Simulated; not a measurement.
Polymorphs of ZnAs2

Method: DFT PBE, scalar-relativistic, plane waves, PAW. All cells share a 420 eV cutoff and Γ-centred k meshes spaced at most 0.3 Å⁻¹ (0.19 for metals, 2π included).

All energies are static (0 K, no zero-point motion). Only the structures computed here compete, so a lower one can exist. The k mesh leaves about 4 meV/atom of noise in metals. No run is spin-polarised.

| # | started from | space group | atoms | V (Å³/atom) | ΔE (meV/atom) | gap on mesh (eV) | rattle test |
| --- | --- | --- | --- | --- | --- | --- | --- |
| 1 | database cell | P2_1/c (No. 14) | 24 | 24.2 | 0 | 0.23 | - |
| 2 | a rattled cell | C2/c (No. 15) | 6 | 18.9 | 250 | 0.00 | - |
| 3 | cadmium chloride type | R-3m (No. 166) | 3 | 19.8 | 337 | 0.00 | - |
| 4 | cubic Laves (C15) type | Fd-3m (No. 227) | 6 | 20.4 | 597 | 0.00 | falls lower |

The lowest structure: Space group P2_1/c (No. 14), monoclinic, a = 9.388 Å, b = 7.785 Å, c = 8.130 Å, β = 102.5°. Zn on Wyckoff site e (4 atoms of the primitive cell) has 4 As at 2.44–2.51 Å; Zn on Wyckoff site e (4 atoms of the primitive cell) is coordinated by 4 As at 2.49–2.54 Å; As on Wyckoff site e (4 atoms of the primitive cell) has 2 As at 2.48–2.49 Å and 2 Zn at 2.49–2.52 Å; As on Wyckoff site e (4 atoms of the primitive cell) is coordinated by 2 As at 2.45–2.49 Å and 2 Zn at 2.51–2.54 Å; As on Wyckoff site e (4 atoms of the primitive cell) has 2 As at 2.45–2.48 Å and 2 Zn at 2.50–2.54 Å. Its energy against the elements is -0.157 eV/atom. The zero of energy is the lowest elemental structures computed at the same level; no fitted shifts are applied.

```
Zn As
1.0
     9.38847    0.00000    0.00000
     0.00000    7.78513    0.00000
    -1.76293    0.00000    7.93656
Zn As
8 16
Direct
  0.08049 0.74903 0.39432
  0.91951 0.24903 0.10569
  0.91951 0.25097 0.60569
  0.08049 0.75097 0.89431
  0.38855 0.10038 0.22318
  0.61145 0.60038 0.27682
  0.61145 0.89962 0.77682
  0.38855 0.39962 0.72318
  0.38502 0.42407 0.21961
  0.61498 0.92407 0.28039
  0.61498 0.57593 0.78039
  0.38502 0.07593 0.71961
  0.23794 0.01227 0.43308
  0.76206 0.51227 0.06692
  0.76206 0.98773 0.56692
  0.23794 0.48773 0.93308
  0.24331 0.49179 0.43643
  0.75669 0.99179 0.06357
  0.75669 0.50821 0.56357
  0.24331 0.00821 0.93643
  0.06739 0.25536 0.39251
  0.93261 0.75536 0.10749
  0.93261 0.74464 0.60749
  0.06739 0.24464 0.89251
```

The second: Space group C2/c (No. 15), monoclinic, a = 7.375 Å, b = 7.391 Å, c = 5.535 Å, β = 131.2°. Around Zn lie 6 As at 2.70–2.84 Å; around As lie 1 As at 2.49 Å, 1 As at 2.66 Å, 3 Zn at 2.70–2.84 Å and 1 As at 2.85 Å.

**Question.** Which structure would take over first under pressure, if all were incompressible?

**Answer.** Number 2, C2/c (No. 15), has the least ΔE/ΔV: 250 meV/atom over 24.17 − 18.92 Å³/atom, about 7.6 GPa. This crude estimate ignores compression.

Run times: 8 of the runs behind this (inputs of 2 to 24 atoms) took 3.1 s to 12 min of wall time each (median 40 s), on 1 to 4 threads of various Arm Neoverse and Intel Xeon processors (where recorded). Launch command of the longest: `dft run input.yaml --threads 4 --pin off --max-ram 10240MiB --backend cpu --events-out ev --progress --plain --runs-dir out`. Some hosts were shared, and the program was a development build.
